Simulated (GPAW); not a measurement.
# KNbO3 (Pm-3m) in GPAW: single point with PBE

Aim: the single point of KNbO3 with PBE.

Everything below comes from runs of GPAW 26.7.0. Logs are shortened: lines on timing, memory, paths and dates and some standing lists are left out, and cuts for length are marked. The log counts tension as positive stress, the text compression.

## (1) The structure

The structure is cubic, space group Pm-3m (No. 221). Conventional cell: a = 4.029 Å, b = 4.029 Å, c = 4.029 Å, α = 90.00°, β = 90.00°, γ = 90.00°. Nb (site symmetry m-3m) has 6 O at 2.01 Å as nearest neighbours. K (site symmetry m-3m) has 12 O at 2.85 Å as nearest neighbours. O (site symmetry 4/mmm) has 2 Nb at 2.01 Å as nearest neighbours.

Measurements of this composition are mostly on another form, of space group No. 38.

## (2) Single point, PBE

File run.py:

```python
from ase.dft.bandgap import bandgap
from ase.io import read, write
from ase.units import GPa
from gpaw import GPAW, PW

atoms = read('POSCAR')

calc = GPAW(mode=PW(650),
            xc='PBE',
            kpts={'size': (5, 5, 5), 'gamma': True},
            occupations={'name': 'fermi-dirac', 'width': 0.05},
            nbands=36,
            maxiter=120,
            txt='gpaw.txt')
atoms.calc = calc
energy = atoms.get_potential_energy()
forces = atoms.get_forces()
stress = atoms.get_stress()
calc.write('gs.gpw')
write('result.traj', atoms)
print(f'Energy: {energy:.6f} eV')
print('Forces (eV/A):')
print(forces.round(4))
print('Stress (GPa):', (stress / GPa).round(3))
print('Fermi level:', round(calc.get_fermi_level(), 4), 'eV')
print(f'Gap: {bandgap(calc)[0]:.4f} eV, direct: {bandgap(calc, direct=True)[0]:.4f} eV')
```

File POSCAR:

```
KNbO3
1.0
    4.0291827800      0.0000000000      0.0000000000
    0.0000000000      4.0291827800      0.0000000000
    0.0000000000      0.0000000000      4.0291827800
Nb K O
1 1 3
Direct
    0.5000000000      0.5000000000      0.5000000000
    0.0000000000      0.0000000000      0.0000000000
    0.5000000000      0.5000000000      0.0000000000
    0.5000000000      0.0000000000      0.5000000000
    0.0000000000      0.5000000000      0.5000000000
```

Potentials or basis: GPAW PAW data sets (gpaw-data 1.2.1), pw.

Run with:

```
$ OMP_NUM_THREADS=1 python run.py
```

gpaw.txt:

```text
__  _  _
 | _ |_)|_||  |
 |__||  | ||/\| - 26.7.0

Input parameters:
  mode=PW(ecut=650.0),
  kpts=MonkhorstPack(size=(5, 5, 5), gamma=True),
  maxiter=120,
  nbands=36,
  occupations=Occupations(name='fermi-dirac', width=0.05),
  xc=XC(name='PBE')

Diagonalizing LCAO Hamiltonian
Converting LCAO to pw mode
   .---------.
  /|         |
 * |         |
 |O|   Nb    |
 | |         |
 | .--O------.
 |/    O    /
 K---------*

Atoms  # Å, Bohr magnetons
|   | symbol |        x |        y |        z |    initial magnetic moments |
|---|--------|----------|----------|----------|-----------------------------|
| 0 |     Nb | 2.014591 | 2.014591 | 2.014591 | ( 0.0000,  0.0000,  0.0000) |
| 1 |      K | 0.000000 | 0.000000 | 0.000000 | ( 0.0000,  0.0000,  0.0000) |
| 2 |      O | 2.014591 | 2.014591 | 0.000000 | ( 0.0000,  0.0000,  0.0000) |
| 3 |      O | 2.014591 | 0.000000 | 2.014591 | ( 0.0000,  0.0000,  0.0000) |
| 4 |      O | 0.000000 | 2.014591 | 2.014591 | ( 0.0000,  0.0000,  0.0000) |

Unit cell  # Å
| periodic |        x |        y |        z |  lengths |    angles |
|----------|----------|----------|----------|----------|-----------|
|      yes | 4.029183 | 0.000000 | 0.000000 | 4.029183 | 90.000000 |
|      yes | 0.000000 | 4.029183 | 0.000000 | 4.029183 | 90.000000 |
|      yes | 0.000000 | 0.000000 | 4.029183 | 4.029183 | 90.000000 |

Number of symmetries: 48
Symmetry operations  # r_c * U_cc + t_c -> r_c
|    | kind |            matrix            |
|----|------|------------------------------|
|  0 |  E   |  1, 0, 0,  0, 1, 0,  0, 0, 1 |
|  1 |  σ   |  1, 0, 0,  0, 1, 0,  0, 0,-1 |
|  2 |  σ   |  1, 0, 0,  0, 0, 1,  0, 1, 0 |
|  3 |  C4  |  1, 0, 0,  0, 0, 1,  0,-1, 0 |
|  4 |  C4  |  1, 0, 0,  0, 0,-1,  0, 1, 0 |
|  5 |  σ   |  1, 0, 0,  0, 0,-1,  0,-1, 0 |
|  6 |  σ   |  1, 0, 0,  0,-1, 0,  0, 0, 1 |
|  7 |  C2  |  1, 0, 0,  0,-1, 0,  0, 0,-1 |
|  8 |  σ   |  0, 1, 0,  1, 0, 0,  0, 0, 1 |
|  9 |  C2  |  0, 1, 0,  1, 0, 0,  0, 0,-1 |
| 10 |  C3  |  0, 1, 0,  0, 0, 1,  1, 0, 0 |
| 11 |  S6  |  0, 1, 0,  0, 0, 1, -1, 0, 0 |
| 12 |  S6  |  0, 1, 0,  0, 0,-1,  1, 0, 0 |
| 13 |  C3  |  0, 1, 0,  0, 0,-1, -1, 0, 0 |
| 14 |  C4  |  0, 1, 0, -1, 0, 0,  0, 0, 1 |
| 15 |  S4  |  0, 1, 0, -1, 0, 0,  0, 0,-1 |
| 16 |  C3  |  0, 0, 1,  1, 0, 0,  0, 1, 0 |
| 17 |  S6  |  0, 0, 1,  1, 0, 0,  0,-1, 0 |
| 18 |  σ   |  0, 0, 1,  0, 1, 0,  1, 0, 0 |
| 19 |  C4  |  0, 0, 1,  0, 1, 0, -1, 0, 0 |
| 20 |  C2  |  0, 0, 1,  0,-1, 0,  1, 0, 0 |
| 21 |  S4  |  0, 0, 1,  0,-1, 0, -1, 0, 0 |
| 22 |  S6  |  0, 0, 1, -1, 0, 0,  0, 1, 0 |
| 23 |  C3  |  0, 0, 1, -1, 0, 0,  0,-1, 0 |
| 24 |  S6  |  0, 0,-1,  1, 0, 0,  0, 1, 0 |
| 25 |  C3  |  0, 0,-1,  1, 0, 0,  0,-1, 0 |
| 26 |  C4  |  0, 0,-1,  0, 1, 0,  1, 0, 0 |
| 27 |  σ   |  0, 0,-1,  0, 1, 0, -1, 0, 0 |
| 28 |  S4  |  0, 0,-1,  0,-1, 0,  1, 0, 0 |
| 29 |  C2  |  0, 0,-1,  0,-1, 0, -1, 0, 0 |
| 30 |  C3  |  0, 0,-1, -1, 0, 0,  0, 1, 0 |
| 31 |  S6  |  0, 0,-1, -1, 0, 0,  0,-1, 0 |
| 32 |  C4  |  0,-1, 0,  1, 0, 0,  0, 0, 1 |
| 33 |  S4  |  0,-1, 0,  1, 0, 0,  0, 0,-1 |
| 34 |  S6  |  0,-1, 0,  0, 0, 1,  1, 0, 0 |
| 35 |  C3  |  0,-1, 0,  0, 0, 1, -1, 0, 0 |
| 36 |  C3  |  0,-1, 0,  0, 0,-1,  1, 0, 0 |
| 37 |  S6  |  0,-1, 0,  0, 0,-1, -1, 0, 0 |
| 38 |  σ   |  0,-1, 0, -1, 0, 0,  0, 0, 1 |
| 39 |  C2  |  0,-1, 0, -1, 0, 0,  0, 0,-1 |
| 40 |  σ   | -1, 0, 0,  0, 1, 0,  0, 0, 1 |
| 41 |  C2  | -1, 0, 0,  0, 1, 0,  0, 0,-1 |
| 42 |  C2  | -1, 0, 0,  0, 0, 1,  0, 1, 0 |
| 43 |  S4  | -1, 0, 0,  0, 0, 1,  0,-1, 0 |
| 44 |  S4  | -1, 0, 0,  0, 0,-1,  0, 1, 0 |
| 45 |  C2  | -1, 0, 0,  0, 0,-1,  0,-1, 0 |
| 46 |  C2  | -1, 0, 0,  0,-1, 0,  0, 0, 1 |
| 47 |  i   | -1, 0, 0,  0,-1, 0,  0, 0,-1 |

BZ-sampling:
  Number of BZ points: 125
  Number of IBZ points: 10

  Monkhorst-Pack size: [5, 5, 5]
  Monkhorst-Pack shift: [0, 0, 0]

K-points  # in reciprocal-cell coordinates
|   |                                coordinates |     weight |
|---|--------------------------------------------|------------|
| 0 | (  0.00000000,   0.00000000,   0.00000000) | 0.00800000 |
| 1 | (  0.20000000,   0.00000000,   0.00000000) | 0.04800000 |
| 2 | (  0.20000000,   0.20000000,   0.00000000) | 0.09600000 |
| 3 | (  0.20000000,   0.20000000,   0.20000000) | 0.06400000 |
| 4 | (  0.40000000,   0.00000000,   0.00000000) | 0.04800000 |
| 5 | (  0.40000000,   0.20000000,   0.00000000) | 0.19200000 |
| 6 | (  0.40000000,   0.20000000,   0.20000000) | 0.19200000 |
| 7 | (  0.40000000,   0.40000000,   0.00000000) | 0.09600000 |
| 8 | (  0.40000000,   0.40000000,   0.20000000) | 0.19200000 |
| 9 | (  0.40000000,   0.40000000,   0.40000000) | 0.06400000 |

Plane wave coefficients: 2517
Cutoff: 650.0 eV

Spin-components: 1 (collinear spins)
Bands:           36
Projectors:      26
Spin-degeneracy: 2
Datatype:        complex128

Parallelization:
  kpt:    1
  domain: 1
  band:   1

Density:
  Valence electrons: 40.0
  Components: 1
  Grid points: [24 24 24]
  Charge: 0.0  # |e|

Potential:
  Grid points: [24 24 24]

species:
  Nb:
    name:    Niobium
    Z:       41.0
    valence: 13
    core:    28
    charge:  0.0  # [|e|]
    compensation charges:
      type: gauss
      rc: 0.40  # [Å]
      lmax: 2
    cutoffs:
      filter: 2.35  # [Å]
      core: 1.51  # [Å]
    projectors
    | kind |    occ | energy [eV] | rcut [Å] |
    |------|--------|-------------|----------|
    |   4s |  2.000 |     -58.361 |    1.323 |
    |   5s |  1.000 |      -3.980 |    1.323 |
    |   4p |  6.000 |     -34.526 |    1.323 |
    |   5p |  0.000 |      -1.111 |    1.323 |
    |   4d |  4.000 |      -3.041 |    1.244 |
    |    d |        |      24.171 |    1.244 |

    Using partial waves for Nb as LCAO basis

  K:
    name:    Potassium
    Z:       19.0
    valence: 9
    core:    10
    charge:  0.0  # [|e|]
    compensation charges:
      type: gauss
      rc: 0.35  # [Å]
      lmax: 2
    cutoffs:
      filter: 1.91  # [Å]
      core: 1.27  # [Å]
    projectors
    | kind |    occ | energy [eV] | rcut [Å] |
    |------|--------|-------------|----------|
    |   3s |  2.000 |     -35.338 |    1.122 |
    |   4s |  1.000 |      -2.319 |    1.122 |
    |   3p |  6.000 |     -18.813 |    1.106 |
    |    p |        |       8.398 |    1.106 |
    |    d |        |       0.000 |    0.937 |

    Using partial waves for K as LCAO basis

  O:
    name:    Oxygen
    Z:       8.0
    valence: 6
    core:    2
    charge:  0.0  # [|e|]
    compensation charges:
      type: gauss
      rc: 0.21  # [Å]
      lmax: 2
    cutoffs:
      filter: 1.17  # [Å]
      core: 0.83  # [Å]
    projectors
    | kind |    occ | energy [eV] | rcut [Å] |
    |------|--------|-------------|----------|
    |   2s |  2.000 |     -23.961 |    0.688 |
    |   2p |  4.000 |      -9.029 |    0.598 |
    |    s |        |       3.251 |    0.688 |
    |    p |        |      18.182 |    0.598 |
    |    d |        |       0.000 |    0.619 |

    Using partial waves for O as LCAO basis

Reference energy: -126410.957911  # eV

eigensolver:
  PPCG
  Converge bands: occupied
  niter=2

density mixing:
  MSR1-Mixer
  Pratt-step length: 0.05
  Maximum mixing coefficient: 0.75
  Old densities: 10
  SVD Regularization: 0.005
  Good broyden scale: 1.0
  Trust region scale: 1.0
  Backstep threshold: 4.0
  History deletion threshold: 6.0
  Fourier metric: weight=20.0, sigma=0.015

occupation numbers:
  Fermi-Dirac:
    width: 0.0500  # eV

poisson solver:
  ecut: 5200.0  # eV

xc functional:
  name: PBE with 2 nearest neighbor stencil

convergence criteria:
- Maximum [total energy] change in last 3 cyles: 0.0005 eV / valence electron
- Maximum integral of absolute [dens]ity change: 0.0001 electrons / valence electron
- Maximum integral of absolute [eigenst]ate change: 4e-08 eV^2 / valence electron
maximum number of iterations: 120

SCF iterations
|iter     | |      energy | eigst |  dens |
|---------|-|-------------|-------|-------|
|iter:   1| |  -48.471517 | +0.11 |       |
|iter:   2| |  -45.943708 | -1.63 | -0.81 |
|iter:   3| |  -39.988858 | -0.62 | -0.87 |
|iter:   4| |  -39.807091 | -2.06 | -1.44 |
|iter:   5| |  -39.826150 | -2.40 | -1.68 |
|iter:   6| |  -39.789780 | -3.29 | -2.01 |
|iter:   7| |  -39.788279 | -4.26 | -2.67 |
|iter:   8| |  -39.788307c| -6.23 | -3.43 |
|iter:   9| |  -39.788308c| -6.50 | -3.74 |
|iter:  10| |  -39.788308c| -8.33c| -4.61c|

Converged in 10 steps
Energy contributions relative to reference atoms: (reference = -126410.957911)

Energy contributions:
  Kinetic:          20.905694
  Coulomb:         -30.127427
  Zero:             -0.425771
  External:          0.000000
  Xc:              -30.140805
  Entropy:          -0.000000
  Spinorbit:         0.000000
  ----------------------------
  Free energy:     -39.788308
  Extrapolated:    -39.788308

dipole moment: (-25.978271, -25.978271, -25.978271)  # |e|*Ang

Fermi level: 5.681
Eigenvalues  # (at kpt = [0.000, 0.000, 0.000])
| band index |      eig [eV] | occ [0-2] |
|------------|---------------|-----------|
|          0 |       -50.114 |     2.000 |
|        ... |               |           |
|         12 |         2.710 |     2.000 |
|         13 |         2.710 |     2.000 |
|         14 |         3.924 |     2.000 |
|         15 |         3.924 |     2.000 |
|         16 |         3.924 |     2.000 |
|         17 |         4.300 |     2.000 |
|         18 |         4.300 |     2.000 |
|         19 |         4.300 |     2.000 |
|         20 |         6.454 |     0.000 |
|         21 |         6.454 |     0.000 |
|         22 |         6.454 |     0.000 |
|         23 |        10.094 |     0.000 |
|         24 |        10.094 |     0.000 |
|         25 |        11.603 |     0.000 |
|         26 |        13.030 |     0.000 |
|         27 |        13.030 |     0.000 |
|        ... |               |           |
|         35 |        24.423 |     0.000 |

Gap: 1.608 eV
Transition (v -> c):
  (s=0, k=9, n=19, [0.40, 0.40, 0.40]) -> (s=0, k=0, n=20, [0.00, 0.00, 0.00])
Direct/indirect transitions are different
Direct gap: 2.153 eV
Transition at: (s=0, k=0, n=19, [0.00, 0.00, 0.00])

Forces  # eV/Ang
|        x |        y |        z |
|----------|----------|----------|
|  0.00000 |  0.00000 |  0.00000 |  # Nb   0
|  0.00000 |  0.00000 |  0.00000 |  # K    1
| -0.00000 | -0.00000 | -0.00000 |  # O    2
| -0.00000 |  0.00000 | -0.00000 |  # O    3
|  0.00000 |  0.00000 |  0.00000 |  # O    4

Stress tensor  # eV/Ang^3
|        x |        y |        z |
|----------|----------|----------|
| 0.020649 | 0.000000 | 0.000000 |
| 0.000000 | 0.020649 | 0.000000 |
| 0.000000 | 0.000000 | 0.020649 |

# Writing to gs.gpw (mode='')
```

It took 15 s on 1 thread of Arm Neoverse V2, shared host; peak memory 0.18 GiB.

Results:

| Item | Value |
| --- | --- |
| Free energy | -39.7883 eV |
| Pressure | -3.3 GPa |
| Band gap on the k mesh | 1.61 eV, indirect (least direct gap 2.15 eV) |

Levels at points of the mesh, in eV from the valence-band top:
```tsv
k point	band 16	band 17	band 18	band 19	band 20	band 21	band 22	band 23	band 24	band 25
(0.00, 0.00, 0.00)	-0.92	-0.92	-0.55	-0.55	-0.55	1.61	1.61	1.61	5.25	5.25
```

Caveat: the cutoff is short for stress and forces, so pressures can be off by a GPa or more; an odd mesh through Γ misses points on the zone boundary, where band edges often lie.
